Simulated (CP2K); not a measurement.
Set up this calculation in CP2K 2026.2, as the native input.

- Task: band structure
- Functional: SCAN
- Potentials or basis: POTENTIAL_UZH Mo GTH-SCAN-q14, N GTH-SCAN-q5; TZVP-MOLOPT-SCAN-GTH basis
- Density cutoff: 9184 eV
- k mesh: 11 × 11 × 11
- Occupations: fermi-dirac, width 0.05 eV
- Spin: no spin polarisation
- SCF solver: diagonalisation with k points
- Quickstep method: GPW
- EPS_DEFAULT: 1.0E-9
- EPS_SCF: 1.0E-6
- MAX_SCF: 100
- SCF_GUESS: ATOMIC
- k points reduced by the point group: yes
- Mesh centred on Gamma: yes
- CHOLESKY: OFF
- EPS_EIGVAL: 1.0E-7
- MIXING METHOD: BROYDEN_MIXING
- MIXING ALPHA: 0.4
- NBUFFER: 8
- NGRIDS: 5
- Basis sets: Mo TZVP-MOLOPT-SCAN-GTH-q14, N TZVP-MOLOPT-SCAN-GTH-q5
- Potentials: Mo GTH-SCAN-q14 of POTENTIAL_UZH, N GTH-SCAN-q5 of POTENTIAL_UZH
- ADDED_MOS: [18]
- Points a segment of the path (NPOINTS): 6
- Bands added on the path: 6
- REL_CUTOFF (Ry): 60 Ry
- MIXING BETA (1/bohr): 1.5 1/bohr
- CUTOFF of the grids: 675 Ry

Crystal: Mo2N.

```
Mo N
1.0
     5.27151    0.00000    0.00000
     4.48393    2.77185    0.00000
     4.48393    1.27403    2.46170
Mo N
2 1
Direct
  0.75711 0.75711 0.75711
  0.24289 0.24289 0.24289
  0.00000 0.00000 0.00000
```

The cell comes from a database or a generator and needn't be the stable form of this composition.

The input as run:

mo2n_bands.inp

```
&GLOBAL
  PROJECT mo2n_bands
  RUN_TYPE ENERGY_FORCE
  PRINT_LEVEL LOW
&END GLOBAL
&FORCE_EVAL
  METHOD QS
  STRESS_TENSOR ANALYTICAL
  &DFT
    BASIS_SET_FILE_NAME BASIS_MOLOPT_UZH
    POTENTIAL_FILE_NAME POTENTIAL_UZH
    &MGRID
      CUTOFF 675
      REL_CUTOFF 60
      NGRIDS 5
    &END MGRID
    &QS
      METHOD GPW
      EPS_DEFAULT 1.0E-9
    &END QS
    &KPOINTS
      SCHEME MONKHORST-PACK 11 11 11
      GAMMA_CENTERED T
      SYMMETRY T
      SYMMETRY_BACKEND SPGLIB
    &END KPOINTS
    &SCF
      SCF_GUESS ATOMIC
      EPS_SCF 1.0E-6
      MAX_SCF 100
      ADDED_MOS 18
      CHOLESKY OFF
      EPS_EIGVAL 1.0E-7
      &DIAGONALIZATION ON
        ALGORITHM STANDARD
      &END DIAGONALIZATION
      &MIXING ON
        METHOD BROYDEN_MIXING
        ALPHA 0.4
        BETA 1.5
        NBUFFER 8
      &END MIXING
      &SMEAR ON
        METHOD FERMI_DIRAC
        ELECTRONIC_TEMPERATURE [K] 580.226
      &END SMEAR
    &END SCF
    &XC
      &XC_FUNCTIONAL
        &MGGA_X_SCAN
        &END MGGA_X_SCAN
        &MGGA_C_SCAN
        &END MGGA_C_SCAN
      &END XC_FUNCTIONAL
    &END XC
    &PRINT
      &KPOINTS ON
      &END KPOINTS
      &MULLIKEN ON
      &END MULLIKEN
      &MO ON
        ENERGIES T
        OCCUPATION_NUMBERS T
        &EACH
          QS_SCF 0
        &END EACH
        ADD_LAST NUMERIC
      &END MO
      &BAND_STRUCTURE
        FILE_NAME bands.bs
        ADDED_MOS 6
        &KPOINT_SET
          UNITS B_VECTOR
          NPOINTS 6
          SPECIAL_POINT GAMMA 0.00000000 0.00000000 0.00000000
          SPECIAL_POINT L 0.50000000 0.00000000 0.00000000
          SPECIAL_POINT B1 0.50000000 0.18510321 -0.18510321
        &END KPOINT_SET
        &KPOINT_SET
          UNITS B_VECTOR
          NPOINTS 6
          SPECIAL_POINT B 0.81489679 0.50000000 0.18510321
          SPECIAL_POINT Z 0.50000000 0.50000000 0.50000000
          SPECIAL_POINT GAMMA 0.00000000 0.00000000 0.00000000
          SPECIAL_POINT X 0.34255160 0.00000000 -0.34255160
        &END KPOINT_SET
        &KPOINT_SET
          UNITS B_VECTOR
          NPOINTS 6
          SPECIAL_POINT Q 0.65744840 0.34255160 0.00000000
          SPECIAL_POINT F 0.50000000 0.50000000 0.00000000
          SPECIAL_POINT P1 0.65744840 0.65744840 0.18510321
          SPECIAL_POINT Z 0.50000000 0.50000000 0.50000000
        &END KPOINT_SET
        &KPOINT_SET
          UNITS B_VECTOR
          NPOINTS 6
          SPECIAL_POINT L 0.50000000 0.00000000 0.00000000
          SPECIAL_POINT P 0.81489679 0.34255160 0.34255160
        &END KPOINT_SET
      &END BAND_STRUCTURE
    &END PRINT
  &END DFT
  &SUBSYS
    &CELL
      ABC 5.2715050678 5.2715050679 5.2715050679
      ALPHA_BETA_GAMMA 31.7232435232 31.7232435234 31.7232435232
      PERIODIC XYZ
    &END CELL
    &COORD
      Mo  10.7807460853 3.0631706058 1.8637736101
      Mo  3.4586209281 0.9827099052 0.5979258172
      N   0.0000000000 0.0000000000 0.0000000000
    &END COORD
    &KIND Mo
      BASIS_SET TZVP-MOLOPT-SCAN-GTH-q14
      POTENTIAL GTH-SCAN-q14
    &END KIND
    &KIND N
      BASIS_SET TZVP-MOLOPT-SCAN-GTH-q5
      POTENTIAL GTH-SCAN-q5
    &END KIND
    &PRINT
      &ATOMIC_COORDINATES ON
      &END ATOMIC_COORDINATES
      &CELL ON
      &END CELL
      &SYMMETRY ON
      &END SYMMETRY
    &END PRINT
  &END SUBSYS
  &PRINT
    &FORCES ON
    &END FORCES
    &STRESS_TENSOR ON
    &END STRESS_TENSOR
  &END PRINT
&END FORCE_EVAL
```

Potentials or basis: POTENTIAL_UZH Mo GTH-SCAN-q14, N GTH-SCAN-q5; TZVP-MOLOPT-SCAN-GTH basis.

Launch:

```console
$ OMP_NUM_THREADS=1 cp2k.psmp -i mo2n_bands.inp -o mo2n_bands.out
```

It gave:

```yaml
Pressure: 0.1 GPa
Largest_force: 0.316 eV/Å
Band_gap_on_the_k_mesh: none (metal or under the smearing width)
Mulliken_charges: Mo +0.56; N -1.12 e
```

Caveat: Mulliken charges move with the basis; the basis of atomic orbitals isn't converged, which shifts pressures, moduli and gaps.

Run time: 9.9 min on 1 thread of Arm Neoverse V2, with other jobs on the host, peak memory 0.85 GiB.
